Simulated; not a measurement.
Bands of CdTe

```
CELL_PARAMETERS angstrom
4.63327 0.00000 0.00000
-2.31663 4.01253 0.00000
0.00000 0.00000 7.60243
ATOMIC_POSITIONS crystal
Cd 0.33333 0.66667 0.00036
Cd 0.66667 0.33333 0.50036
Te 0.33333 0.66667 0.37464
Te 0.66667 0.33333 0.87464
```

Atom numbers follow the list: Cd1, Cd2, Te3, Te4.

Structure from Materials Project entry mp-12779 (possibly hypothetical), not relaxed further.

Spin–orbit coupling is left out, though it moves levels of the heavy atoms by tenths of an eV or more.

All numbers below come from an electronic-structure code, DFT, PBEsol, all-electron LAPW, scalar-relativistic.

Sampling and basis: a Γ-centred 8×8×4 k mesh, Fermi–Dirac smearing of 0.01 eV, basis error target 0.5 meV/atom, no spin polarisation.

Points in fractions of the reciprocal vectors of this cell: Γ (0, 0, 0), M (0.5, 0, 0), K (0.333, 0.333, 0), A (0, 0, 0.5), L (0.5, 0, 0.5), H (0.333, 0.333, 0.5). The path joins them by straight lines in the order Γ–M–K–Γ–A–L–H–A–L; legs that retrace an earlier one aren't tabulated. Energies are in eV from the top of the valence band.

(1) Is there a gap, and where are the band edges?

(2) List the levels between -8 and 5 eV at the symmetry points.

## Answers

(1) 0.59 eV, direct at Γ.

(2) 
Γ: -7.92 (×2), -7.89 (×2), -7.59, -4.28, -0.75 (×2), -0.07, 0.00 (×2), 0.59, 1.54, 4.52 (×2), 4.73
M: -8.00, -7.97, -7.94, -7.90, -7.88, -7.61, -7.45, -4.22, -3.67, -2.58, -1.76, -1.35, -0.74, 2.40, 2.56, 4.04
K: -7.93 (×3), -7.90, -7.46 (×2), -3.86 (×2), -2.88, -1.86 (×2), -1.68, 3.34, 4.00 (×2)
A: -7.97 (×2), -7.91 (×4), -2.70 (×2), -0.40 (×4), 1.90 (×2), 4.96 (×4)
L: -7.94 (×2), -7.89 (×2), -7.54 (×2), -4.20 (×2), -1.36 (×2), -1.30 (×2), 2.18 (×2), 3.78 (×2)
H: -7.92 (×4), -7.46 (×2), -4.14 (×2), -2.35 (×2), -1.11 (×2), 2.80 (×2), 4.96 (×2)

Timing: the run behind this (4 atoms in its input) took 4.2 min on one thread of Arm Neoverse V2, with a peak memory of 0.58 GiB. Command: `dft run input.yaml --threads 1 --pin off --max-ram 6144MiB --backend cpu --events-out ev --progress --plain --runs-dir out`. The host was shared, and the program was a development build.
